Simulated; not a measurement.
Wanted: the native input for a run.

```
Task                  : relaxation of cell and atoms
Functional            : r2SCAN
Potentials or basis   : built-in PAW
Cutoff                : 500 eV (not typed: the program's choice for these potentials)
k mesh                : 7 × 7 × 7
Occupations           : fermi-dirac, width 0.05 eV
Spin                  : no spin polarisation
Target pressure       : 20 GPa
Target pressure (GPa) : 20
```

The system is TiZn3.

```xyz
4
Lattice="3.8808 0.0000 0.0000 0.0000 3.8808 0.0000 0.0000 0.0000 3.8808" Properties=species:S:1:pos:R:3 pbc="T T T"
Zn    1.9404    0.0000    1.9404
Zn    1.9404    1.9404    0.0000
Zn    0.0000    1.9404    1.9404
Ti    0.0000    0.0000    0.0000
```

The cell comes from a database or a generator and needn't be the stable form of this composition.

The input as run:

input.yaml

```yaml
crystal:
  lattice:
    - [3.88083322, 0.0, 0.0]
    - [0.0, 3.88083322, 0.0]
    - [0.0, 0.0, 3.88083322]
  atoms:
    - { symbol: Zn, position: [0.5, 0.0, 0.5] }
    - { symbol: Zn, position: [0.5, 0.5, 0.0] }
    - { symbol: Zn, position: [0.0, 0.5, 0.5] }
    - { symbol: Ti, position: [0.0, 0.0, 0.0] }
hamiltonian:
  xc: r2scan
  pseudopotentials: { kind: paw }
kpoints:
  mp_grid: { grid: [7, 7, 7] }
scf:
  occupations: { method: fermi_dirac, width: 0.05 }
output:
  forces: true
  stress: true
  eigenvalues: true
relax:
  f_tol: 0.01
  max_steps: 40
  cell: { stress_tol: 0.05, p_target: 20.0 }
```

Potentials or basis: built-in PAW.

Run with:

```bash
$ dft run input.yaml --threads 2 --pin off --max-ram 5632MiB --backend cpu --events-out ev --progress --plain --runs-dir out
```

It gave:

- Relaxed volume: 12.79 Å³/atom
- Relaxed cell: a = 3.712 Å, b = 3.712 Å, c = 3.712 Å, α = 90.00°, β = 90.00°, γ = 90.00°
- Space group after relaxing (to 0.05 Å): Pm-3m (No. 221)
- Energy change on relaxing (the enthalpy is what falls): +99.4 meV/atom
- Ionic steps: 7
- Pressure after relaxing: 20.0 GPa
- Band gap on the k mesh: none (metal or under the smearing width)

Caveat: the plane-wave basis is chosen anew once the cell has moved, so the energies of steps on either side of that aren't comparable; the PAW data sets come from PBE, with cores solved anew for the run's functional, which leaves a small shift of forces and pressure.

It took 18 s on 2 threads of Arm Neoverse V2, with other jobs on the host, peak memory 0.49 GiB.
